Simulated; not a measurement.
# ScCuO2: relaxing cell and atoms

The start is ScCuO2, a database structure at a slightly changed volume. Where does it settle when we relax cell and atoms, and what is it like there?

Program: an electronic-structure code. Level of theory: DFT, r2SCAN, with U_eff = 5.42 eV on Cu d, no spin polarisation, plane waves, PAW. These are calculated values, not measurements.

### 1 Geometry

Symmetry: P6_3/mmc, No. 194, hexagonal system. The conventional cell has a = 3.226 Å, b = 3.226 Å, c = 11.434 Å, α = 90.00°, β = 90.00°, γ = 120.00°. Cu (site symmetry -6m2) is surrounded by 2 O at 1.83 Å. Sc (site symmetry -3m) is surrounded by 6 O at 2.13 Å. O (site symmetry 3m) has 1 Cu at 1.83 Å and 3 Sc at 2.13 Å as nearest neighbours.

The coordinates stand in the input below.

The first density is read from a saved solution for the starting cell.

### 2 The relaxation

The input, input.yaml:

```yaml
crystal:
  lattice:
    - [3.22624333, 0.0, 0.0]
    - [-1.61312167, 2.79400572, 0.0]
    - [0.0, 0.0, 11.43350481]
  atoms:
    - { symbol: Cu, position: [0.3333, 0.6667, 0.25] }
    - { symbol: Cu, position: [0.6666, 0.3333, 0.75] }
    - { symbol: Sc, position: [0.0, 0.0, 0.0] }
    - { symbol: Sc, position: [0.0, 0.0, 0.5] }
    - { symbol: O, position: [0.3333, 0.6667, 0.08953] }
    - { symbol: O, position: [0.6666, 0.3333, 0.58953] }
    - { symbol: O, position: [0.3333, 0.6667, 0.41047] }
    - { symbol: O, position: [0.6667, 0.3334, 0.91047] }
  symmetry: { tolerance: 0.0003 }
kpoints:
  mp_grid: { grid: [12, 12, 2], shift: [0, 0, 0] }
magnetization:
  spin_polarized: false
scf:
  occupations: { method: fermi_dirac }
  lower_state_search: "off"
hamiltonian:
  pseudopotentials: { kind: paw }
  xc: r2scan
  hubbard:
    projectors: all-electron-ortho-atomic
    sites: [{ species: Cu, l: d, u_eff: 5.42 }]
basis:
  ecutwfc: 500
  fft_grid_basis: typed
relax:
  max_steps: 40
  cell: { p_target: 0.0 }
  f_tol: 0.03
output:
  forces: true
  stress: true
  eigenvalues: true
  bader: true
  populations: true
  elf: true
  write_potential: true
  volumetric_format: npy
  dos:
    e_range: [-12, 8]
    de: 0.05
    projected: { site_lists: { Cu: [Cu], O: [O], Sc: [Sc] } }
checkpoint:
  read: saved_state
```

The run is started by

```sh
$ dft run input.yaml --threads 2 --pin off --max-ram 2560MiB --backend cpu --events-out ev --progress --plain --runs-dir out
```

The program printed:

```text
Warning: the atoms were moved onto the symmetric positions of the space group found under crystal.symmetry.tolerance 3.0e-4 (fractional; no operation is sought that the atoms, as they stand in a round, miss by more than twice it, and no atom is moved by as much as it), and the run uses the moved positions. Before a round's move an operation carried an atom to 3.63e-4 Å from where it should land, the largest such distance. Atom 0 (counting from 0) moved farthest, by 1.86e-4 Å; the longest move in fractions of the cell, of whichever atom, is 0.24 of the tolerance, in 1 round. To run the atoms as typed, lower crystal.symmetry.tolerance until the operations that they miss are no longer found, or set crystal.symmetry.detect: false (a key that needs symmetry detection or time reversal refuses this as the deck is read). The positions used, in the order of the run's atom list: position: [0.33333333333333337, 0.6666666666666666, 0.25]; position: [0.6666666666666667, 0.33333333333333337, 0.75]; position: [2.6020852139652106e-17, 5.204170427930421e-18, 0.0]; position: [2.6020852139652106e-17, 5.204170427930421e-18, 0.5]; position: [0.33333333333333337, 0.6666666666666666, 0.08953]; position: [0.6666666666666667, 0.33333333333333337, 0.58953]; position: [0.33333333333333337, 0.6666666666666666, 0.41047]; position: [0.6666666666666667, 0.33333333333333337, 0.91047]; The lattice was moved too: crystal.lattice misses the space group found at crystal.symmetry.tolerance 3.0e-4 in a digit that the deck types, which is why this is a warning: making the lattice exact moves one of its numbers by a whole unit of that number's last typed decimal, or more. The operation that it misses by the most changes a squared length by the fraction 1.84e-6. The run uses the lattice that is a stretch of the typed one, with no rotation, onto the one that keeps every operation to a double's rounding (on a very oblique basis the stretch itself rounds by more); the deck's lattice vector that moved farthest moved by 1.71e-6 Å. To run the lattice as typed, set crystal.symmetry.tolerance under 3.57e-9, the least fraction by which an operation that the lattice misses changes a squared length (the same key also sets how far an atom may lie from its image, so lowering it can lose operations that the atoms keep only within it), or set crystal.symmetry.detect: false, as for the atoms. crystal.lattice made exact, in Å and degrees: [[3.2262416195598074, 2.88675129453128e-9, 0.0], [-1.6131208122799037, 2.794007199842068, 0.0], [0.0, 0.0, 11.43350481]]. Pasted over the deck's crystal.lattice, beside positions in fractional coordinates, it runs the same cell (given as lengths and angles, that cell in the form's own orientation, a rigid turn of the misfit's size from the one run here, for which a checkpoint.post_process_only pass over this run's state can be refused: where this run relaxes nothing, give such a pass this deck's own crystal.lattice, as typed; behind a relaxation, as crystal.lattice, the state's own cell, identity.cell in its checkpoint.json), and a matrix so pasted ends this notice, except on a very skew basis of the lattice, where the rounding of the pasted numbers themselves can read as a misfit: the cell is then moved again, and that move is told again. The lattice as run is in this notice's lattice.as_run_ang field (Run.prep()["deck_notices"] in Python, the deck_notice line of an events file, deck_notices of dft run --dry-run=json, or deck_notices in record.json in the deck's checkpoint.write directory).
Warning: RAYON_NUM_THREADS=2 ignored (pool sized by the plan → 2); use --threads N
Cu: projections on atomic orbitals take those of the free atom [Ne] 3s2 3p6 3d10 4s1, of charge +0.00 (hamiltonian.pseudopotentials.projection_atoms); the dataset's partial waves leave at most 2.0e-6 of an orbital's norm unspanned inside its sphere
Sc: projections on atomic orbitals take those of the free atom [Ne] 3s2 3p6 3d1 4s2, of charge +0.00 (hamiltonian.pseudopotentials.projection_atoms); the dataset's partial waves leave at most 3.7e-7 of an orbital's norm unspanned inside its sphere
O: projections on atomic orbitals take those of the free atom [He] 2s2 2p4, of charge +0.00 (hamiltonian.pseudopotentials.projection_atoms); the dataset's partial waves leave at most 1.9e-8 of an orbital's norm unspanned inside its sphere
Engine: dft, aarch64-unknown-linux-gnu
Pseudopotentials: kind: paw
Pseudopotential: Cu, paw, valence charge 19, recommended cutoff 500 eV (meta_gga), Cu.paw
Pseudopotential: Sc, paw, valence charge 11, recommended cutoff 500 eV (meta_gga), Sc.paw
Pseudopotential: O, paw, valence charge 6, recommended cutoff 500 eV (meta_gga), O.paw
Functional definition: r2SCAN
  parameter k0 = 0.174
  parameter k1 = 0.065
  parameter a1 = 4.9479
  exchange = r2scan_x(k0 = k0, k1 = k1, a1 = a1)
  correlation = r2scan_c
Crystal: 8 atoms, lattice volume = 103.063 Å³
Basis set: ecut = 500 eV, 2579 PW (Γ), exchange–correlation on 96×96×360 points (64 copies of the dense FFT grid, shifted against one another)
Bands: 51, of which v1, the nominal top of the filled ones, is band 42 counted from 1 (41 counted from 0)
Symmetry: 24 space group operations
Space group: P63/mmc (ITA 194), of the structure as read, at distance tolerance 1.4e-3 Å
k-points: 38 of 288
Non-local potential: Cu, projectors of the file, l = 0: 3, l = 1: 2, l = 2: 3, l = 3: 1
Non-local potential: Sc, projectors of the file, l = 0: 3, l = 1: 2, l = 2: 3, l = 3: 1
Non-local potential: O, projectors of the file, l = 0: 2, l = 1: 2, l = 2: 1
PAW form: soft (Blöchl's): semilocal exchange-correlation on the pseudo side does not see the compensation charge
PAW frozen core: Cu, regenerated for the run's functional (the file was generated under x = pbe(κ = 0.804, μ = 0.2195149727645171), c = pbe(β = 0.06672455060314922))
PAW frozen core: Sc, regenerated for the run's functional (the file was generated under x = pbe(κ = 0.804, μ = 0.2195149727645171), c = pbe(β = 0.06672455060314922))
PAW frozen core: O, regenerated for the run's functional (the file was generated under x = pbe(κ = 0.804, μ = 0.2195149727645171), c = pbe(β = 0.06672455060314922))
PAW one-centre angular grid: Cu, 590 points (default); XC on 160 Gauss nodes
PAW one-centre angular grid: Sc, 590 points (default); XC on 160 Gauss nodes
PAW one-centre angular grid: O, 302 points (default); XC on 160 Gauss nodes
Initial density: read from a saved state, or passed on in memory by an earlier SCF of this step, an earlier step, the calling program or the single point that the run made first
Initial wavefunctions: pseudopotential atomic-orbital guess
Functional: x = r2scan, c = r2scan; τ floored in thin density (d = 2e-4 eV/Å³)
iter 1 solved again at ethr=3.25e-6 eV; its pass at ethr=3.10e-3 eV (dr2=2.73e-3 eV) is discarded
SCF iter   1: F=-19826.942350 eV  HF=-19826.845299 eV  |F-HF|=9.71e-2  |Δ(HF+E_count)|=         —  Δρ=6.57e-3  dr2=2.73e-3  dr2_τ=6.03e-3  ethr=3.25e-6  ⟨swp⟩=2.0  Hψ=9869  notcnv=0
preconditioner: auto → Resta (q_TF=auto, 2.637 Å⁻¹)  ε∞=5.1  [insulator: Δε(μ)=3.493 eV  Ē_g=14.498 eV  σ=0.100 eV  W_gap=1.00  n_scr=38 (ndim 8)  ℏωp=29.3 eV  f_vac=0.029  D(μ)=0.00/eV (n_scr^D=0)  ε∞_Penn≈5.1]
SCF iter   2: F=-19826.945282 eV  HF=-19826.937702 eV  |F-HF|=7.58e-3  |Δ(HF+E_count)|=   9.24e-2  Δρ=3.50e-3  dr2=7.63e-4  dr2_τ=1.41e-3  ethr=3.25e-6  ⟨swp⟩=2.0  Hψ=4024  notcnv=0
SCF iter   3: F=-19826.944726 eV  HF=-19826.945750 eV  |F-HF|=1.02e-3  |Δ(HF+E_count)|=   8.05e-3  Δρ=1.20e-3  dr2=7.96e-4  dr2_τ=4.24e-5  ethr=9.08e-7  ⟨swp⟩=2.0  Hψ=3722  notcnv=0
SCF iter   4: F=-19826.945633 eV  HF=-19826.945626 eV  |F-HF|=7.52e-6  |Δ(HF+E_count)|=   1.24e-4  Δρ=8.11e-5  dr2=2.61e-6  dr2_τ=2.67e-6  ethr=9.08e-7  ⟨swp⟩=2.0  Hψ=3442  notcnv=0
SCF iter   5: F=-19826.945633 eV  HF=-19826.945633 eV  |F-HF|=4.74e-7  |Δ(HF+E_count)|=   7.22e-6  Δρ=4.21e-5  dr2=9.45e-7  dr2_τ=1.06e-7  ethr=3.11e-9  ⟨swp⟩=2.0  Hψ=3205  notcnv=0
SCF iter   6: F=-19826.945633 eV  HF=-19826.945634 eV  |F-HF|=6.46e-8  |Δ(HF+E_count)|=   6.68e-7  Δρ=1.56e-5  dr2=1.85e-7  dr2_τ=2.18e-8  ethr=1.13e-9  ⟨swp⟩=2.0  Hψ=2891  notcnv=0
SCF iter   7: F=-19826.945634 eV  HF=-19826.945634 eV  |F-HF|=1.15e-9  |Δ(HF+E_count)|=   1.95e-8  Δρ=4.95e-6  dr2=1.55e-8  dr2_τ=2.31e-9  ethr=1.19e-10  ⟨swp⟩=7.2  Hψ=10638  notcnv=0
SCF 1 converged in 7 iterations: F = -19826.945634 eV  dr2 = 1.55e-8
relax step   1: F+E_penalty+E_count = -19826.94563358 eV  Δ(F+E_penalty+E_count) = +0.000e0 eV  max|allowed force component| = 3.979e-1 eV/Å  Δτ_max = 0.0000 Å  P = -0.750 GPa  Ω = 103.063 Å³  (7 SCF iters, dr2 threshold 1.00e-7 eV, accepted)
Crystal: 8 atoms, lattice volume = 102.168 Å³
Basis set: ecut = 500 eV, 2555 PW (Γ), exchange–correlation on 96×96×360 points (64 copies of the dense FFT grid, shifted against one another)
Initial density: handed on by an earlier stage of this run
Initial wavefunctions: those handed on with the density
iter 1 solved again at ethr=1.61e-6 eV; its pass at ethr=3.10e-3 eV (dr2=1.35e-3 eV) is discarded
SCF iter   1: F=-19826.958323 eV  HF=-19826.952710 eV  |F-HF|=5.61e-3  |Δ(HF+E_count)|=         —  Δρ=9.17e-4  dr2=1.43e-3  dr2_τ=9.23e-3  ethr=1.61e-6  ⟨swp⟩=1.9  Hψ=9001  notcnv=0
preconditioner: auto → Resta (q_TF=auto, 2.641 Å⁻¹)  ε∞=5.1  [insulator: Δε(μ)=3.475 eV  Ē_g=14.540 eV  σ=0.100 eV  W_gap=1.00  n_scr=38 (ndim 8)  ℏωp=29.4 eV  f_vac=0.023  D(μ)=0.00/eV (n_scr^D=0)  ε∞_Penn≈5.1]
SCF iter   2: F=-19826.958913 eV  HF=-19826.959587 eV  |F-HF|=6.75e-4  |Δ(HF+E_count)|=   6.88e-3  Δρ=9.99e-4  dr2=8.29e-4  dr2_τ=1.14e-5  ethr=1.61e-6  ⟨swp⟩=2.0  Hψ=3686  notcnv=0
SCF iter   3: F=-19826.959179 eV  HF=-19826.959465 eV  |F-HF|=2.86e-4  |Δ(HF+E_count)|=   1.23e-4  Δρ=4.23e-4  dr2=2.40e-4  dr2_τ=7.83e-6  ethr=9.87e-7  ⟨swp⟩=2.0  Hψ=3610  notcnv=0
SCF iter   4: F=-19826.959395 eV  HF=-19826.959403 eV  |F-HF|=8.25e-6  |Δ(HF+E_count)|=   6.17e-5  Δρ=1.69e-4  dr2=1.61e-5  dr2_τ=3.07e-6  ethr=2.86e-7  ⟨swp⟩=2.0  Hψ=2774  notcnv=0
SCF iter   5: F=-19826.959400 eV  HF=-19826.959402 eV  |F-HF|=2.27e-6  |Δ(HF+E_count)|=   1.48e-6  Δρ=5.58e-5  dr2=4.83e-6  dr2_τ=6.53e-7  ethr=1.92e-8  ⟨swp⟩=2.0  Hψ=2926  notcnv=0
SCF iter   6: F=-19826.959401 eV  HF=-19826.959401 eV  |F-HF|=3.95e-7  |Δ(HF+E_count)|=   4.72e-7  Δρ=2.12e-5  dr2=8.99e-7  dr2_τ=2.04e-8  ethr=5.75e-9  ⟨swp⟩=2.5  Hψ=2787  notcnv=0
SCF iter   7: F=-19826.959401 eV  HF=-19826.959401 eV  |F-HF|=1.75e-7  |Δ(HF+E_count)|=   2.57e-8  Δρ=2.13e-5  dr2=2.49e-7  dr2_τ=5.10e-9  ethr=9.52e-10  ⟨swp⟩=9.3  Hψ=12813  notcnv=0
SCF 2 converged in 7 iterations: F = -19826.959401 eV  dr2 = 2.49e-7
relax step   2: F+E_penalty+E_count = -19826.95940114 eV  Δ(F+E_penalty+E_count) = -1.377e-2 eV  max|allowed force component| = 1.886e-1 eV/Å  Δτ_max = 0.0039 Å  P = +0.379 GPa  Ω = 102.168 Å³  energy of the carried Pulay correction = +6.257e-4 eV  (7 SCF iters, dr2 threshold 8.00e-7 eV, accepted)
Crystal: 8 atoms, lattice volume = 102.349 Å³
iter 1 solved again at ethr=7.39e-7 eV; its pass at ethr=3.10e-3 eV (dr2=6.21e-4 eV) is discarded
SCF iter   1: F=-19826.962782 eV  HF=-19826.961949 eV  |F-HF|=8.32e-4  |Δ(HF+E_count)|=         —  Δρ=1.03e-3  dr2=5.70e-4  dr2_τ=6.36e-3  ethr=7.39e-7  ⟨swp⟩=2.1  Hψ=8468  notcnv=0
preconditioner: auto → Resta (q_TF=auto, 2.640 Å⁻¹)  ε∞=5.1  [insulator: Δε(μ)=3.439 eV  Ē_g=14.541 eV  σ=0.100 eV  W_gap=1.00  n_scr=38 (ndim 8)  ℏωp=29.4 eV  f_vac=0.024  D(μ)=0.00/eV (n_scr^D=0)  ε∞_Penn≈5.1]
SCF iter   2: F=-19826.963076 eV  HF=-19826.963100 eV  |F-HF|=2.36e-5  |Δ(HF+E_count)|=   1.15e-3  Δρ=2.77e-4  dr2=2.46e-5  dr2_τ=1.13e-5  ethr=6.79e-7  ⟨swp⟩=2.0  Hψ=3534  notcnv=0
SCF iter   3: F=-19826.963064 eV  HF=-19826.963111 eV  |F-HF|=4.68e-5  |Δ(HF+E_count)|=   1.07e-5  Δρ=3.43e-4  dr2=6.45e-5  dr2_τ=1.11e-6  ethr=2.92e-8  ⟨swp⟩=2.0  Hψ=3534  notcnv=0
```

[end of part 1 of 2]

Cost: the run behind this (8 atoms in its input) needed 2 min on 2 threads of Arm Neoverse V1, with a peak memory of 0.92 GiB. The host was shared, so the time is rough. The program was a development build.
